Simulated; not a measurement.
**EuCuSF: F vacancy**

Computed with a plane-wave PAW code (scalar-relativistic, PAW set soft_2): PBEsol+U (Eu 4 eV, Cu 4 eV), collinear spin, 420 eV cutoff, k-mesh 3×3×2 shifted by half a step.

The relaxed host crystal (Kohn–Sham gap 1.29 eV):

```cif
data_structure
_symmetry_space_group_name_H-M 'P 1'
_symmetry_Int_Tables_number 1
_cell_length_a 3.8782
_cell_length_b 3.8782
_cell_length_c 8.5738
_cell_angle_alpha 90.000
_cell_angle_beta 90.000
_cell_angle_gamma 90.000
_cell_volume 128.96
loop_
_atom_site_label
_atom_site_type_symbol
_atom_site_fract_x
_atom_site_fract_y
_atom_site_fract_z
_atom_site_occupancy
Eu1 Eu 0.50000 0.00000 0.32535 1
Eu2 Eu 0.00000 0.50000 0.67465 1
Cu1 Cu 0.50000 0.50000 0.00000 1
Cu2 Cu 0.00000 0.00000 0.00000 1
S1 S 0.50000 0.00000 0.83481 1
S2 S 0.00000 0.50000 0.16519 1
F1 F 0.50000 0.50000 0.50000 1
F2 F 0.00000 0.00000 0.50000 1
```

Supercell of 16 atoms, rows of the matrix [[-1,1,0],[-1,-1,0],[0,0,1]] times the cell vectors; F vacancy at (0.500, 0.500, 0.500) in fractions of the cell above. Atoms are relaxed at the host's cell, from a start shaken by 0.05 Å near the defect. The cell loses 1 of its 4 F, so this is a heavily defective crystal.

Distances from the empty F site (Å), by shell of the perfect crystal:

```csv
shell,perfect crystal,"relaxed, charge 0"
4 Eu,2.45,2.46
```

```
charge  moment of the cell (μB)  gap of the cell on the mesh (eV)           carriers
     0                    29.00                              0.37  none in the bands
```

On this mesh the host's own supercell has a gap of 1.59 eV.

At charge 0 the unpaired electrons sit on atoms with moments (μB): 4 Eu of 6.72.

Formation energy of the neutral defect: 5.94 eV, taking atoms from and to the elements' standard states (no corrections for gases), so it belongs to those chemical potentials alone.

Relaxed cell at charge 0:

```
EuCuSF V_F charge 0
1.0
    -3.8782    3.8782    0.0000
    -3.8782   -3.8782    0.0000
     0.0000    0.0000    8.5738
Eu Cu S F
4 4 4 3
Direct
  0.2491 0.2512 0.3233
  0.7507 0.7496 0.3233
  0.7507 0.2510 0.6736
  0.2495 0.7497 0.6735
  0.5000 0.0003 0.9985
  0.0001 0.5003 0.9984
  0.5000 0.5003 0.9984
  0.0001 0.0002 0.9984
  0.2510 0.2494 0.8318
  0.7491 0.7513 0.8317
  0.7490 0.2494 0.1653
  0.2510 0.7513 0.1654
  0.9999 0.5005 0.4987
  0.0000 0.0004 0.4986
  0.5000 0.5003 0.4984
```

Caveats: open f or d shells may hold a state above the lowest; semilocal functionals make gaps too small, which shifts levels too; small supercell, so energies and levels can be off by tenths of an eV; one random start near the defect, so other minima are possible.

Cost: 5 of the runs behind this (inputs of 8 to 16 atoms) took 5 s to 1.7 min of wall time each (median 27 s), on 8 threads of Intel Xeon at 2.6 GHz (Ice Lake). Among them: PBEsol+U single point (16 atoms), 5 s; PBEsol+U relaxation (15 atoms), 57 s; PBEsol+U cell relaxation (2 runs, 8 atoms), 27 s to 1.7 min each. Launch command: `dft run input.yaml --threads 8 --pin off --max-ram 14336MiB --backend cpu --events-out ev --progress --plain --runs-dir out`. The times give a sense of scale, and aren't a controlled comparison. The machines were shared with other jobs. The program was a development build.
